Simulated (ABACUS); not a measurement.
InCo3N:

```
CELL_PARAMETERS angstrom
3.82710 0.00000 0.00000
0.00000 3.82710 0.00000
0.00000 0.00000 3.82710
ATOMIC_POSITIONS crystal
In 0.00000 0.00000 0.00000
Co 0.00000 0.50000 0.50000
Co 0.50000 0.00000 0.50000
Co 0.50000 0.50000 0.00000
N 0.50000 0.50000 0.50000
```

The cell comes from a database or a generator and needn't be the stable form of this composition.

```yaml
Program: ABACUS 3.10.1
Task: single point
Functional: PBE
Potentials_or_basis: PseudoDojo NC SR 0.4.1 PBE standard
Cutoff: 1320 eV
Density_cutoff: 5279 eV
Basis: plane waves
k_mesh: 7 × 7 × 7
Occupations: fermi-dirac, width 0.05 eV
Spin: collinear spin, ferromagnetic start
Starting_moments: "[0.0, 2.0, 2.0, 2.0, 0.0] μB"
```

On this cell: pressure 3.8 GPa; largest force zero by symmetry; net moment 2.85 μB per cell; band gap on the k mesh none (metal or under the smearing width).

The same run follows on a disturbed copy (atoms moved at random, drawn with an rms of 0.05 Å):

```
CELL_PARAMETERS angstrom
3.82710 0.00000 0.00000
0.00000 3.82710 0.00000
0.00000 0.00000 3.82710
ATOMIC_POSITIONS crystal
In 0.99711 0.00322 0.98773
Co 0.00067 0.49975 0.49315
Co 0.50662 0.99060 0.51145
Co 0.48579 0.49292 0.99150
N 0.49275 0.50934 0.50497
```

**Question.** What changes?

**Answer.** The energy (extrapolated to zero smearing) moves by +17.3 meV/atom; pressure 4.7 GPa; largest force 1.019 eV/Å; net moment 2.82 μB per cell; band gap on the k mesh none (metal or under the smearing width).

Forces in eV/Å, atoms in the order of the input:
```
In  -0.046 -0.170  0.532
Co  -0.354 -0.001 -0.078
Co  -0.221  0.777 -0.545
Co   0.309  0.169  0.674
N    0.312 -0.775 -0.583
```

Stress tensor (GPa, compression positive):
```
 4.45  0.20  0.26
 0.20  5.15 -0.04
 0.26 -0.04  4.62
```

Cost: of two timed runs behind this (PBE single point; inputs of 5 atoms), the shorter needed 58 s of wall time and the longer 7.7 min, on 4 MPI ranks of AMD EPYC 7R13 (Zen 3). Launch command: `OMP_NUM_THREADS=1 mpirun -np 4 abacus > log`. The hosts were shared with other jobs.
